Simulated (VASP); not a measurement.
Wanted: the native input for a VASP 6.6.1 run.

```
Task                   : band structure
Functional             : PBE
Potentials or basis    : VASP PAW PBE potentials, release 64 (Zn, Cu, Sn_d, Se)
Cutoff                 : 520 eV
k mesh                 : 10 × 10 × 10
Occupations            : methfessel-paxton, width 0.1 eV
Spin                   : spin-orbit coupling, no magnetisation
Further INCAR settings : ALGO = Normal; EDIFF = 1e-06; NBANDS = 90
```

The structure of ZnCu2SnSe4 lies in POSCAR:

```
ZnCu2SnSe4                              
1.0
   -2.8325121695      2.8325121667      5.6631203632
    2.8325121695     -2.8325121667      5.6631203632
    2.8325121667      2.8325121695     -5.6631203632
  Zn              Cu              Sn              Se            
     1     2     1     4
Direct
     0.7500000000000000    0.2500000000000000    0.5000000000000000
     0.2500000000000000    0.7500000000000000    0.5000000000000000
     0.0000000000000000    0.0000000000000000    0.0000000000000000
     0.5000000000000000    0.5000000000000000    0.0000000000000000
     0.6299398007125161    0.6398559926438869    0.5309960500260681
     0.1088599426178189    0.0989437506864481    0.4690039499739320
     0.9010562493135520    0.3700601992874839    0.0099161919313709
     0.3601440073561131    0.8911400573821811    0.9900838080686292
```

The cell comes from a database or a generator and needn't be the stable form of this composition.

One way to write it, as run:

INCAR

```
SYSTEM = ZnCu2SnSe4
PREC = Accurate
ENCUT = 520
EDIFF = 1E-6
ISMEAR = 1
SIGMA = 0.1
LREAL = .FALSE.
LASPH = .TRUE.
NELM = 80
ALGO = Normal
ISIF = 2
LWAVE = .FALSE.
LCHARG = .FALSE.
LNONCOLLINEAR = .TRUE.
MAGMOM = 0 0 0 0 0 0 0 0 0 0 0 0 0 0 0 0 0 0 0 0 0 0 0 0
LORBIT = 11
LSORBIT = .TRUE.
GGA_COMPAT = .FALSE.
LMAXMIX = 4
GGA = PE
NBANDS = 90
KPAR = 4
```

KPOINTS

```
Automatic mesh
0
G
  10 10 10
  0 0 0
```

KPOINTS_OPT

```
explicit points
243
Reciprocal
 0.0000000000  0.0000000000  0.0000000000 1
 0.0000000000  0.0000000000  0.0357142857 1
 0.0000000000  0.0000000000  0.0714285714 1
 0.0000000000  0.0000000000  0.1071428571 1
 0.0000000000  0.0000000000  0.1428571429 1
 0.0000000000  0.0000000000  0.1785714286 1
[... 235 lines left out ...]
 0.0319732900  0.0319732900  0.4680267100 1
-0.0319732900 -0.0319732900  0.5319732900 1
```

Potentials or basis: VASP PAW PBE potentials, release 64 (Zn, Cu, Sn_d, Se).

The run is started by

```sh
$ cat potpaw_PBE.64/Zn/POTCAR potpaw_PBE.64/Cu/POTCAR potpaw_PBE.64/Sn_d/POTCAR potpaw_PBE.64/Se/POTCAR > POTCAR
$ mpirun -np 4 vasp_ncl > vasp.out
```

It gave:

* Pressure: 3.5 GPa
* Largest force: 0.043 eV/Å
* Valence electrons inside the program's atomic spheres: Zn 10.78; Cu 10.01, 10.00; Sn 12.25; Se 3.87

Caveat: the run has no spin polarisation.

Wall time 3.1 h on 4 MPI ranks on AMD EPYC 7R13 Processor (Zen 3), on a shared host, peak memory 8.6 GiB a rank.
